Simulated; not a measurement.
SrFe$_{2}$As$_{2}$: which magnetic state is lowest?

Level of theory: DFT PBE, scalar-relativistic, plane waves, PAW.

```xyz
5
Lattice="0.0000 2.7891 6.1482 2.7588 0.0000 6.1482 2.7588 2.7891 0.0000" Properties=species:S:1:pos:R:3 pbc="T T T"
Sr    0.0000    0.0000    0.0000
Fe    4.1381    4.1837    9.2224
Fe    1.3794    1.3946    3.0741
As    2.7588    2.7891    4.4415
As    2.7588    2.7891    7.8550
```

* plane-wave cutoff: 420 eV
* Γ-centred k-mesh: 10×10×10
* occupation rule: Gaussian smearing, 0.1 eV
* list of starting moments (μB, in atom order): 0 4 4 0 0
* check for lower electronic states after the SCF: off

All runs keep this geometry, which isn't relaxed for the lowest state (largest force there 1.044 eV/Å, pressure -4.5 GPa) and needn't be a stable compound; relaxing each order can shift differences of a few meV. Site moments are spin moments in atom-centred spheres that scale with the neighbour distance. The states are those that the runs reached from these starts; a lower one can exist. No antiferromagnetic start is among these.

Question: Order the starts by the energy of the state that they reach, lowest first.
A. no spin
B. ferromagnetic

Answer: B (0.00 meV/atom), A (6.45 meV/atom).

```csv
start,ends,energy above lowest (meV/atom),site moments (μB),gap on mesh (eV),P (GPa)
no spin,non-magnetic,6.45,none over 0.05,metal,-5.0
ferromagnetic,ferromagnetic,0.00,Fe +0.71 (×2),metal,-4.5
```

Cost: 2 runs of about 15 core-minutes in all, on Arm Neoverse V1 (shared hosts).